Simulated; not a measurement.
# Sn2OF2: one candidate structure

Where does Sn2OF2 go from the start given, structure reported for this formula (C2/m, No. 12)?

Method: DFT PBE, scalar-relativistic, plane waves, PAW.

### Step 1. The structure to begin with

Symmetry: C2/m, No. 12, monoclinic system. Conventional cell: a = 9.296 Å, b = 8.076 Å, c = 5.074 Å, α = 90.00°, β = 97.90°, γ = 90.00°. Sn (site symmetry 2) has 2 O at 2.11 Å and 2 F at 2.39 Å in its first shell of neighbours. Sn (site symmetry m) is surrounded by 1 O at 2.04 Å and 2 F at 2.14 Å. O (site symmetry m) is surrounded by 3 Sn at 2.04 to 2.11 Å. F (site symmetry 1) is surrounded by 2 Sn at 2.14 to 2.39 Å.

Coordinates:

```xyz
10
Lattice="4.6480 -4.0380 0.0000 4.6480 4.0380 0.0000 -0.6974 0.0000 5.0259" Properties=species:S:1:pos:R:3 pbc="T T T"
Sn    4.2993   -1.6443    2.5129
Sn    4.2993    1.6443    2.5129
Sn    2.0045    0.0000    0.0719
Sn    6.5941    0.0000    4.9540
O     3.4327    0.0000    1.5228
O     5.1659    0.0000    3.5030
F     6.1360    1.4456    1.0001
F     2.4626    1.4456    4.0257
F     2.4626   -1.4456    4.0257
F     6.1360   -1.4456    1.0001
```

### Step 2. Probe: one point at the start

The input, input.yaml:

```yaml
crystal:
  lattice:
    - [4.648, -4.038, 0.0]
    - [4.648, 4.038, 0.0]
    - [-0.69739, 0.0, 5.02585]
  atoms:
    - { symbol: Sn, position: [0.7036, 0.2964, 0.5] }
    - { symbol: Sn, position: [0.2964, 0.7036, 0.5] }
    - { symbol: Sn, position: [0.2167, 0.2167, 0.0143] }
    - { symbol: Sn, position: [0.7833, 0.7833, 0.9857] }
    - { symbol: O, position: [0.392, 0.392, 0.303] }
    - { symbol: O, position: [0.608, 0.608, 0.697] }
    - { symbol: F, position: [0.496, 0.854, 0.199] }
    - { symbol: F, position: [0.146, 0.504, 0.801] }
    - { symbol: F, position: [0.504, 0.146, 0.801] }
    - { symbol: F, position: [0.854, 0.496, 0.199] }
basis:
  ecutwfc: 420
kpoints:
  mp_grid: { grid: [4, 4, 4] }
hamiltonian:
  xc: pbe
scf:
  occupations: { method: gaussian, width: 0.1 }
  lower_state_search: "off"
output:
  forces: true
  stress: true
  eigenvalues: true
```

Command:

```bash
$ dft run input.yaml --threads 1 --pin off --max-ram 2560MiB --backend cpu --events-out ev --progress --plain --runs-dir out
```

The log of the run (excerpt; [...] marks lines left out):

```text
[...]
SCF converged after 8 iterations
Free energy (F): -28467.797459 eV
[...]
E sigma→0 (E₀):  -28467.797459 eV
Fermi energy:    7.095462 eV
[...]
--- Forces (eV/Å), atoms counted from 1 ---
  atom   1  Sn     0.00000000    -0.41437287     0.00000000
  atom   2  Sn    -0.00000000     0.41437287     0.00000000
  atom   3  Sn    -0.68280506     0.00000000    -0.26784165
  atom   4  Sn     0.68280506    -0.00000000     0.26784165
  atom   5  O      0.17435799    -0.00000000     0.20442049
  atom   6  O     -0.17435799     0.00000000    -0.20442049
  atom   7  F     -0.10229688     0.20862390     0.13739234
  atom   8  F      0.10229688     0.20862390    -0.13739234
[...]
--- Stress (GPa, compression-positive) ---
        3.282364      -0.000000       0.927120
       -0.000000       3.236147      -0.000000
        0.927120      -0.000000       3.680690
  P = ⅓ Tr σ = 3.3997 GPa (33.997 kbar)
--- Band table (eV; the first three rows and the last of 24) ---
[...]
```

Run time: 19 s. Hardware: 1 thread of Arm Neoverse V1, shared host; peak memory 0.51 GiB.

From the probe: pressure 3.4 GPa, largest force 0.73 eV/Å, gap on this mesh 2.61 eV. With stress or forces this large, a rough relaxation on a coarse mesh goes ahead of the careful one.

### Step 3. Coarse relaxation

input.yaml: that of step 2 with these lines changed.

```diff
@@ -29 +29,6 @@
   eigenvalues: true
+relax:
+  adjacent_minimum: "off"
+  f_tol: 0.04
+  max_steps: 70
+  cell: { stress_tol: 0.4 }
```

Command:

```bash
$ dft run input.yaml --threads 1 --pin off --max-ram 2560MiB --backend cpu --events-out ev --progress --plain --runs-dir out
```

The log of the run:

```text
Warning: RAYON_NUM_THREADS=1 ignored (pool sized by the plan → 1); use --threads N
Engine: dft, aarch64-unknown-linux-gnu
Pseudopotentials: kind: paw
Pseudopotential: Sn, paw, valence charge 14, recommended cutoff 420 eV (normal), Sn.paw
Pseudopotential: O, paw, valence charge 6, recommended cutoff 420 eV (normal), O.paw
Pseudopotential: F, paw, valence charge 7, recommended cutoff 420 eV (normal), F.paw
Functional definition: PBE
  parameter kappa = 0.804
  parameter beta = 0.06672455060314922
  exchange = pbe_x(kappa = kappa, mu = beta*pi^2/3)
  correlation = pbe_c(beta = beta)
Crystal: 10 atoms, lattice volume = 188.657 Å³
Basis set: ecut = 420 eV, 3701 PW (Γ), exchange–correlation on 90×90×72 points (8 copies of the dense FFT grid, shifted against one another)
Bands: 58, of which v1, the nominal top of the filled ones, is band 48 counted from 1 (47 counted from 0)
Symmetry: 4 space group operations
Space group: C2/m (ITA 12), of the structure as read, at distance tolerance 5.7e-5 Å
k-points: 24 of 64
Non-local potential: Sn, projectors of the file, l = 0: 2, l = 1: 2, l = 2: 2, l = 3: 2
Non-local potential: O, projectors of the file, l = 0: 2, l = 1: 2, l = 2: 1
Non-local potential: F, projectors of the file, l = 0: 2, l = 1: 2, l = 2: 1
PAW form: soft (Blöchl's): semilocal exchange-correlation on the pseudo side does not see the compensation charge
PAW one-centre angular grid: Sn, 590 points (default); XC on 64 Gauss nodes
PAW one-centre angular grid: O, 110 points (default); XC on 64 Gauss nodes
PAW one-centre angular grid: F, 110 points (default); XC on 64 Gauss nodes
Initial density: superposition of atomic densities (neutral atoms: chi_scale 0, normalization atom), corrected by the library's trained network
Initial wavefunctions: pseudopotential atomic-orbital guess
Functional: x = pbe(κ = 0.804, μ = 0.2195149727645171), c = pbe(β = 0.06672455060314922)
SCF iter   1: F=—  HF=-28467.794071 eV  |F-HF|=—  |Δ(HF+E_count)|=         —  Δρ=1.78e-3  dr2=5.03e-3  ethr=1.77e-3  ⟨swp⟩=6.3  Hψ=5410  notcnv=0
preconditioner: auto → Resta (q_TF=auto, 2.438 Å⁻¹)  ε∞=3.2  [insulator: Δε(μ)=2.607 eV  Ē_g=18.019 eV  σ=0.100 eV  W_gap=1.00  n_scr=46 (ndim 8)  ℏωp=26.5 eV  f_vac=0.090  D(μ)=0.00/eV (n_scr^D=0)  ε∞_Penn≈3.2]
SCF iter   2: F=—  HF=-28467.796459 eV  |F-HF|=—  |Δ(HF+E_count)|=   2.39e-3  Δρ=9.58e-4  dr2=1.15e-3  ethr=5.24e-6  ⟨swp⟩=2.0  Hψ=2746  notcnv=0
SCF iter   3: F=—  HF=-28467.797090 eV  |F-HF|=—  |Δ(HF+E_count)|=   6.32e-4  Δρ=4.39e-4  dr2=3.54e-4  ethr=1.20e-6  ⟨swp⟩=2.0  Hψ=1813  notcnv=0
SCF iter   4: F=—  HF=-28467.797403 eV  |F-HF|=—  |Δ(HF+E_count)|=   3.12e-4  Δρ=1.33e-4  dr2=3.96e-5  ethr=3.69e-7  ⟨swp⟩=2.0  Hψ=1823  notcnv=0
SCF iter   5: F=—  HF=-28467.797456 eV  |F-HF|=—  |Δ(HF+E_count)|=   5.30e-5  Δρ=8.24e-5  dr2=1.26e-5  ethr=4.12e-8  ⟨swp⟩=2.0  Hψ=1861  notcnv=0
SCF iter   6: F=—  HF=-28467.797458 eV  |F-HF|=—  |Δ(HF+E_count)|=   2.63e-6  Δρ=2.82e-5  dr2=1.37e-6  ethr=1.31e-8  ⟨swp⟩=2.0  Hψ=1861  notcnv=0
SCF iter   7: F=—  HF=-28467.797459 eV  |F-HF|=—  |Δ(HF+E_count)|=   6.57e-7  Δρ=8.01e-6  dr2=1.49e-7  ethr=1.43e-9  ⟨swp⟩=2.0  Hψ=1800  notcnv=0
SCF iter   8: F=-28467.797459 eV  HF=-28467.797459 eV  |F-HF|=1.31e-8  |Δ(HF+E_count)|=   1.42e-7  Δρ=1.81e-6  dr2=9.78e-9  ethr=1.04e-10  ⟨swp⟩=9.9  Hψ=5801  notcnv=0
SCF 1 converged in 8 iterations: F = -28467.797459 eV  dr2 = 9.78e-9
relax step   1: F+E_penalty+E_count = -28467.79745930 eV  Δ(F+E_penalty+E_count) = +0.000e0 eV  max|allowed force component| = 6.828e-1 eV/Å  Δτ_max = 0.0000 Å  P = +3.400 GPa  Ω = 188.657 Å³  (8 SCF iters, dr2 threshold 1.00e-7 eV, accepted)
Crystal: 10 atoms, lattice volume = 203.786 Å³
Basis set: ecut = 420 eV, 3993 PW (Γ), exchange–correlation on 90×90×72 points (8 copies of the dense FFT grid, shifted against one another)
Initial density: handed on by an earlier stage of this run
Initial wavefunctions: those handed on with the density
iter 1 solved again at ethr=4.43e-4 eV; its pass at ethr=3.10e-3 eV (dr2=4.25e-1 eV) is discarded
SCF iter   1: F=—  HF=-28467.990066 eV  |F-HF|=—  |Δ(HF+E_count)|=         —  Δρ=1.18e-2  dr2=4.31e-1  ethr=4.43e-4  ⟨swp⟩=1.0  Hψ=6580  notcnv=0
preconditioner: auto → Resta (q_TF=auto, 2.407 Å⁻¹)  ε∞=3.0  [insulator: Δε(μ)=2.782 eV  Ē_g=17.837 eV  σ=0.100 eV  W_gap=1.00  n_scr=46 (ndim 8)  ℏωp=25.5 eV  f_vac=0.135  D(μ)=0.00/eV (n_scr^D=0)  ε∞_Penn≈3.0]
SCF iter   2: F=—  HF=-28467.874649 eV  |F-HF|=—  |Δ(HF+E_count)|=   1.15e-1  Δρ=5.66e-3  dr2=5.96e-2  ethr=4.43e-4  ⟨swp⟩=2.9  Hψ=2717  notcnv=0
SCF iter   3: F=—  HF=-28467.859867 eV  |F-HF|=—  |Δ(HF+E_count)|=   1.48e-2  Δρ=2.29e-3  dr2=1.63e-2  ethr=6.21e-5  ⟨swp⟩=2.4  Hψ=2469  notcnv=0  defer=24
SCF iter   4: F=—  HF=-28467.856104 eV  |F-HF|=—  |Δ(HF+E_count)|=   3.76e-3  Δρ=9.10e-4  dr2=2.18e-3  ethr=1.69e-5  ⟨swp⟩=2.0  Hψ=1798  notcnv=0  defer=24
SCF iter   5: F=—  HF=-28467.855953 eV  |F-HF|=—  |Δ(HF+E_count)|=   1.51e-4  Δρ=5.11e-4  dr2=5.52e-4  ethr=2.27e-6  ⟨swp⟩=2.0  Hψ=1859  notcnv=0  defer=24
SCF iter   6: F=—  HF=-28467.855829 eV  |F-HF|=—  |Δ(HF+E_count)|=   1.24e-4  Δρ=1.82e-4  dr2=5.17e-5  ethr=5.75e-7  ⟨swp⟩=2.0  Hψ=1864  notcnv=0  defer=24
SCF iter   7: F=—  HF=-28467.855859 eV  |F-HF|=—  |Δ(HF+E_count)|=   2.98e-5  Δρ=4.56e-5  dr2=4.24e-6  ethr=5.38e-8  ⟨swp⟩=2.0  Hψ=1817  notcnv=0  defer=24
SCF iter   8: F=-28467.855867 eV  HF=-28467.855866 eV  |F-HF|=2.15e-7  |Δ(HF+E_count)|=   7.55e-6  Δρ=7.37e-6  dr2=1.36e-7  ethr=1.04e-9  ⟨swp⟩=11.0  Hψ=6812  notcnv=0
SCF 2 converged in 8 iterations: F = -28467.855867 eV  dr2 = 1.36e-7
relax step   2: F+E_penalty+E_count = -28467.85586654 eV  Δ(F+E_penalty+E_count) = -5.841e-2 eV  max|allowed force component| = 1.255e-1 eV/Å  Δτ_max = 0.0845 Å  P = -0.134 GPa  Ω = 203.786 Å³  energy of the carried Pulay correction = -4.063e-2 eV  (8 SCF iters, dr2 threshold 1.00e-6 eV, accepted)
Crystal: 10 atoms, lattice volume = 200.201 Å³
Basis set: ecut = 420 eV, 3915 PW (Γ), exchange–correlation on 90×90×72 points (8 copies of the dense FFT grid, shifted against one another)
iter 1 solved again at ethr=3.58e-5 eV; its pass at ethr=3.10e-3 eV (dr2=3.44e-2 eV) is discarded
SCF iter   1: F=—  HF=-28467.887803 eV  |F-HF|=—  |Δ(HF+E_count)|=         —  Δρ=4.73e-3  dr2=3.43e-2  ethr=3.58e-5  ⟨swp⟩=1.0  Hψ=7303  notcnv=0
preconditioner: auto → Resta (q_TF=auto, 2.414 Å⁻¹)  ε∞=3.1  [insulator: Δε(μ)=2.740 eV  Ē_g=17.752 eV  σ=0.100 eV  W_gap=1.00  n_scr=46 (ndim 8)  ℏωp=25.7 eV  f_vac=0.115  D(μ)=0.00/eV (n_scr^D=0)  ε∞_Penn≈3.1]
SCF iter   2: F=—  HF=-28467.878087 eV  |F-HF|=—  |Δ(HF+E_count)|=   9.72e-3  Δρ=2.05e-3  dr2=4.82e-3  ethr=3.57e-5  ⟨swp⟩=2.0  Hψ=2099  notcnv=0
SCF iter   3: F=—  HF=-28467.876874 eV  |F-HF|=—  |Δ(HF+E_count)|=   1.21e-3  Δρ=7.84e-4  dr2=1.08e-3  ethr=5.03e-6  ⟨swp⟩=2.0  Hψ=2531  notcnv=0
SCF iter   4: F=—  HF=-28467.876680 eV  |F-HF|=—  |Δ(HF+E_count)|=   1.94e-4  Δρ=2.36e-4  dr2=1.01e-4  ethr=1.12e-6  ⟨swp⟩=2.0  Hψ=1842  notcnv=0
SCF iter   5: F=—  HF=-28467.876684 eV  |F-HF|=—  |Δ(HF+E_count)|=   3.48e-6  Δρ=6.12e-5  dr2=9.71e-6  ethr=1.05e-7  ⟨swp⟩=2.0  Hψ=1918  notcnv=0
SCF iter   6: F=—  HF=-28467.876686 eV  |F-HF|=—  |Δ(HF+E_count)|=   2.42e-6  Δρ=5.50e-5  dr2=5.60e-6  ethr=1.01e-8  ⟨swp⟩=2.6  Hψ=2564  notcnv=0
SCF iter   7: F=-28467.876686 eV  HF=-28467.876685 eV  |F-HF|=2.67e-7  |Δ(HF+E_count)|=   5.66e-7  Δρ=1.67e-5  dr2=3.28e-7  ethr=1.03e-9  ⟨swp⟩=5.7  Hψ=6081  notcnv=0
SCF 3 converged in 7 iterations: F = -28467.876686 eV  dr2 = 3.28e-7
relax step   3: F+E_penalty+E_count = -28467.87668571 eV  Δ(F+E_penalty+E_count) = -2.082e-2 eV  max|allowed force component| = 4.389e-2 eV/Å  Δτ_max = 0.0357 Å  P = -0.051 GPa  Ω = 200.201 Å³  energy of the carried Pulay correction = -3.129e-2 eV  (7 SCF iters, dr2 threshold 9.84e-7 eV, accepted)
[... 12 lines left out ...]
relax step   4: F+E_penalty+E_count = -28467.87989648 eV  Δ(F+E_penalty+E_count) = -3.211e-3 eV  max|allowed force component| = 3.541e-2 eV/Å  Δτ_max = 0.0065 Å  P = +0.032 GPa  Ω = 199.428 Å³  energy of the carried Pulay correction = -2.925e-2 eV  (7 SCF iters, dr2 threshold 1.20e-7 eV, accepted)
[... 10 lines left out ...]
relax step   5: F+E_penalty+E_count = -28467.92072415 eV  Δ(F+E_penalty+E_count) = -4.083e-2 eV  max|allowed force component| = 3.661e-2 eV/Å  Δτ_max = 0.0000 Å  P = +0.381 GPa  Ω = 199.428 Å³  stress off target by 5.15e-1 GPa  SCF on the basis re-selected at this cell (its energy is not comparable with the rows above)  (6 SCF iters)
[... 13 lines left out ...]
relax step   6: F+E_penalty+E_count = -28467.91764270 eV  Δ(F+E_penalty+E_count) = +3.081e-3 eV  max|allowed force component| = 1.863e-2 eV/Å  Δτ_max = 0.0172 Å  P = +0.117 GPa  Ω = 201.972 Å³  energy of the carried Pulay correction = -7.046e-3 eV  (7 SCF iters, dr2 threshold 6.63e-7 eV, accepted)
iter 1 solved again at ethr=1.18e-7 eV; its pass at ethr=3.10e-3 eV (dr2=1.13e-4 eV) is discarded
SCF iter   1: F=—  HF=-28467.924378 eV  |F-HF|=—  |Δ(HF+E_count)|=         —  Δρ=1.16e-4  dr2=3.50e-6  ethr=1.18e-7  ⟨swp⟩=4.0  Hψ=9067  notcnv=0
preconditioner: auto → Resta (q_TF=auto, 2.410 Å⁻¹)  ε∞=3.1  [insulator: Δε(μ)=2.763 eV  Ē_g=17.753 eV  σ=0.100 eV  W_gap=1.00  n_scr=46 (ndim 8)  ℏωp=25.6 eV  f_vac=0.123  D(μ)=0.00/eV (n_scr^D=0)  ε∞_Penn≈3.1]
SCF iter   2: F=—  HF=-28467.924491 eV  |F-HF|=—  |Δ(HF+E_count)|=   1.13e-4  Δρ=5.32e-5  dr2=1.19e-6  ethr=3.65e-9  ⟨swp⟩=2.0  Hψ=2544  notcnv=0
SCF iter   3: F=—  HF=-28467.924533 eV  |F-HF|=—  |Δ(HF+E_count)|=   4.17e-5  Δρ=2.51e-5  dr2=1.65e-7  ethr=1.24e-9  ⟨swp⟩=2.0  Hψ=1837  notcnv=0
SCF iter   4: F=—  HF=-28467.924543 eV  |F-HF|=—  |Δ(HF+E_count)|=   9.85e-6  Δρ=2.49e-6  dr2=1.14e-8  ethr=1.72e-10  ⟨swp⟩=2.1  Hψ=2445  notcnv=0
SCF iter   5: F=-28467.924543 eV  HF=-28467.924543 eV  |F-HF|=2.90e-9  |Δ(HF+E_count)|=   3.99e-9  Δρ=1.29e-6  dr2=4.38e-9  ethr=6.67e-12  ⟨swp⟩=6.7  Hψ=5428  notcnv=0
SCF 7 converged in 5 iterations: F = -28467.924543 eV  dr2 = 4.38e-9
relax step   7: F+E_penalty+E_count = -28467.92454297 eV  Δ(F+E_penalty+E_count) = -6.900e-3 eV  max|allowed force component| = 1.910e-2 eV/Å  Δτ_max = 0.0000 Å  P = +0.142 GPa  Ω = 201.972 Å³  stress off target by 1.90e-1 GPa  SCF on the basis re-selected at this cell (its energy is not comparable with the rows above)  (5 SCF iters)
basis re-selected at this cell: Δ(F+E_penalty+E_count) = -6.900e-3 eV, ΔP = +0.025 GPa vs the last step (what re-selecting the basis moved, of the pressure what is left beyond the Pulay correction that the steps carried, after the strain that the cell walked since its last selection, with what the two solves' SCF thresholds leave and, on support functions, any second-order correction that the steps lacked; it is no measure of the basis error at this ecutwfc). This SCF's stress stands 1.90e-1 GPa from its target on what of the cell is left free (relax.cell.stress_tol is 4.00e-1 GPa) and its largest allowed force component is 1.91e-2 eV/Å (relax.f_tol is 4.00e-2 eV/Å): within both
SCF converged after 5 iterations
Free energy (F): -28467.924543 eV
Harris-Foulkes:  -28467.924543 eV  (|F-HF|=2.90e-9)
Internal energy: -28467.924543 eV  (E = F + TS)
E sigma→0 (E₀):  -28467.924543 eV
Fermi energy:    6.297021 eV
--- Per-component energies (eV) ---
  E_band       = -746.788826
  E_kinetic    = 1914.381591
  E_local      = -8382.730092  (includes V_loc(G=0)·N_el)
  E_nonlocal   = 259.493292
  E_hartree    = 4092.387329
  E_xc         = -1996.266417
  E_vxc        = -978.957056  (∫ρ·V_xc dr)
  E_paw        = -17655.744153  (= ΣΔE_a)
  E_vpaw       = -1743.763637  (= ΣTr[D̂ρ^β])
  E_aug_tail   = 0.013040  (compensation charges beyond the density's cutoff)
  E_ewald      = -6699.459132
  E_smearing   = -0.000000  (= −TS)
  E_closure    = 0.000000  (closes the sum)
  Σ components = -28467.924543   (vs F -28467.924543, Δ=0.00e0)
--- Forces (eV/Å), atoms counted from 1 ---
  atom   1  Sn     0.00000000     0.01087917    -0.00000000
  atom   2  Sn    -0.00000000    -0.01087917     0.00000000
  atom   3  Sn    -0.01117316     0.00000000    -0.00181965
  atom   4  Sn     0.01117316    -0.00000000     0.00181965
  atom   5  O     -0.00671973    -0.00000000     0.01910416
  atom   6  O      0.00671973     0.00000000    -0.01910416
  atom   7  F     -0.00654792     0.00066971     0.00614263
  atom   8  F      0.00654792     0.00066971    -0.00614263
  atom   9  F      0.00654792    -0.00066971    -0.00614263
  atom  10  F     -0.00654792    -0.00066971     0.00614263
  max |Σ_I F_I| component: 1.73e-18 eV/Å
--- Stress (GPa, compression-positive) ---
        0.143760       0.000000      -0.004195
        0.000000       0.093242      -0.000000
       -0.004195      -0.000000       0.189551
  P = ⅓ Tr σ = 0.1422 GPa (1.422 kbar)
--- Band table (eV; the first three rows and the last of 24) ---
  k-point 0: bands = ["-17.7456", "-17.6599", "-17.6424", "-17.5312", "-15.7444", "-15.5559", "-15.3931", "-15.3703", "-15.3693", "-15.3378", "-15.3326", "-15.3292", "-15.3288", "-15.3161", "-15.2802", "-15.2613", "-15.2517", "-15.2515", "-15.2508", "-15.2418", "-15.2169", "-15.1859", "-15.1658", "-14.9935", "-12.4481", "-11.6713", "-2.5746", "-1.8848", "-1.7229", "-0.2949", "0.0433", "0.4070", "0.4838", "0.5785", "1.0198", "1.0205", "1.0936", "1.1267", "1.3677", "1.4158", "1.8508", "1.9116", "1.9485", "3.0338", "3.2541", "4.6451", "4.7150", "4.7196", "7.6772", "8.1508", "8.4063", "9.2424", "10.4554", "10.4618", "10.6663", "11.6280", "11.7160", "11.8097"]
  k-point 1: bands = ["-17.7198", "-17.6720", "-17.6309", "-17.5605", "-15.7434", "-15.6052", "-15.3843", "-15.3829", "-15.3671", "-15.3370", "-15.3292", "-15.3177", "-15.3107", "-15.3022", "-15.2826", "-15.2588", "-15.2530", "-15.2478", "-15.2426", "-15.2206", "-15.2172", "-15.1810", "-15.1458", "-15.0184", "-12.4882", "-11.6696", "-2.4017", "-1.8980", "-1.8040", "-0.4485", "-0.0699", "0.1526", "0.4442", "0.8320", "0.8916", "0.9754", "1.2650", "1.3165", "1.4039", "1.5991", "1.7795", "2.0212", "2.2100", "3.0104", "3.2129", "3.8890", "4.6344", "4.6674", "8.1384", "8.5634", "8.5731", "9.4606", "9.5860", "10.2947", "10.4983", "11.0572", "11.3227", "11.7992"]
  k-point 2: bands = ["-17.6795", "-17.6769", "-17.6240", "-17.6068", "-15.7311", "-15.6579", "-15.3911", "-15.3793", "-15.3666", "-15.3360", "-15.3280", "-15.3176", "-15.2985", "-15.2849", "-15.2703", "-15.2573", "-15.2560", "-15.2472", "-15.2324", "-15.2175", "-15.2023", "-15.1798", "-15.0936", "-15.0704", "-12.5277", "-11.6688", "-2.1863", "-2.0330", "-1.6112", "-1.0652", "-0.0038", "0.1522", "0.5224", "0.8301", "0.9269", "1.0624", "1.3196", "1.5000", "1.5059", "1.5265", "1.6791", "2.1611", "2.7366", "2.9128", "3.1436", "3.2038", "4.4466", "4.5460", "8.6968", "8.8890", "9.1464", "9.2200", "9.4780", "9.8384", "10.1490", "10.7462", "11.0540", "11.4659"]
  k-point 23: bands = ["-17.7192", "-17.6660", "-17.6363", "-17.5598", "-15.7441", "-15.6613", "-15.3878", "-15.3771", "-15.3688", "-15.3341", "-15.3298", "-15.3294", "-15.2953", "-15.2841", "-15.2607", "-15.2586", "-15.2519", "-15.2514", "-15.2417", "-15.2164", "-15.1863", "-15.1714", "-15.1673", "-14.9962", "-12.5304", "-11.6876", "-2.0020", "-1.8074", "-1.7432", "-1.4519", "-0.2678", "0.4053", "0.5824", "0.8169", "0.8286", "1.0054", "1.3495", "1.4156", "1.5679", "1.6988", "1.8334", "1.8741", "2.6921", "3.1913", "3.4742", "3.8852", "3.9719", "4.3774", "7.8736", "7.8925", "7.9191", "8.3984", "10.7342", "10.9130", "11.3217", "11.6301", "11.8223", "11.9779"]
--- Relaxed structure (5 steps of the walk, 5 accepted, 2 SCFs on fresh bases) ---
  F+E_penalty+E_count = -28467.92454297 eV   max|allowed force component| = 1.910e-2 eV/Å   (the final SCF, on the basis selected at the relaxed cell)
  cell:  # Å, volume = 201.9720 Å³
    - [4.738544485371121, -4.116134009816954, 0.019778717131023606]
    - [4.738544485371121, 4.116134009816954, 0.01977871713102357]
    - [-0.6895887851032727, -2.0095359787370006e-17, 5.174699347231955]
  atoms:
    - { symbol: Sn, position: [0.7011199152676354, 0.29888008473236455, 0.5000000000000001] }
    - { symbol: Sn, position: [0.29888008473236455, 0.7011199152676354, 0.5000000000000001] }
    - { symbol: Sn, position: [0.22254565434493262, 0.22254565434493262, 0.008467556945939017] }
    - { symbol: Sn, position: [0.7774543456550674, 0.7774543456550674, 0.9915324430540614] }
    - { symbol: O, position: [0.3935633933643824, 0.3935633933643824, 0.3038703971455309] }
    - { symbol: O, position: [0.6064366066356174, 0.6064366066356174, 0.6961296028544693] }
    - { symbol: F, position: [0.49027006042902027, 0.8548829770985215, 0.2003698501426748] }
    - { symbol: F, position: [0.14511702290147852, 0.5097299395709797, 0.7996301498573254] }
    - { symbol: F, position: [0.5097299395709797, 0.14511702290147852, 0.7996301498573254] }
    - { symbol: F, position: [0.8548829770985215, 0.49027006042902027, 0.2003698501426748] }
```

It took 2.6 min on 1 thread of Arm Neoverse V1, shared host; peak memory 0.54 GiB.

The steps of the relaxation:

```
step  E - E(step 1) (eV/cell)  largest force component (eV/Å)  pressure (GPa)  volume (Å³)
   1                   0.0000                          0.6828            3.40       188.66
   2                  -0.0584                          0.1255           -0.13       203.79
   3                  -0.0792                          0.0439           -0.05       200.20
   4                  -0.0824                          0.0354            0.03       199.43
   5                  -0.1233                          0.0366            0.38       199.43
   6                  -0.1202                          0.0186            0.12       201.97
   7                  -0.1271                          0.0191            0.14       201.97
```

Step 1 is the start. Steps 5, 7 each repeat the geometry before them on a plane-wave basis chosen anew, so the energy can jump there without any move. The walk judges its steps with a correction for the finite basis (Pulay term) that this column leaves out, so accepted steps can climb here and lower ones be refused.

Lengths and angles in the start's conventional setting:

|  | before | after | change |
| --- | --- | --- | --- |
| a (Å) | 9.296 | 9.477 | +1.9 % |
| b (Å) | 8.076 | 8.232 | +1.9 % |
| c (Å) | 5.074 | 5.220 | +2.9 % |
| β (°) | 97.90 | 97.35 | -0.6 % |
| volume (Å³/atom) | 18.87 | 20.20 | +7.1 % |
| shortest distance (Å) | 2.036 | 2.089 | +2.6 % |
| space group (0.01 Å) | C2/m | C2/m | same |

Forces and stress were held to the start's 4 operations: a distortion of lower symmetry was not tested.

(Continued in part 2 of 2.)
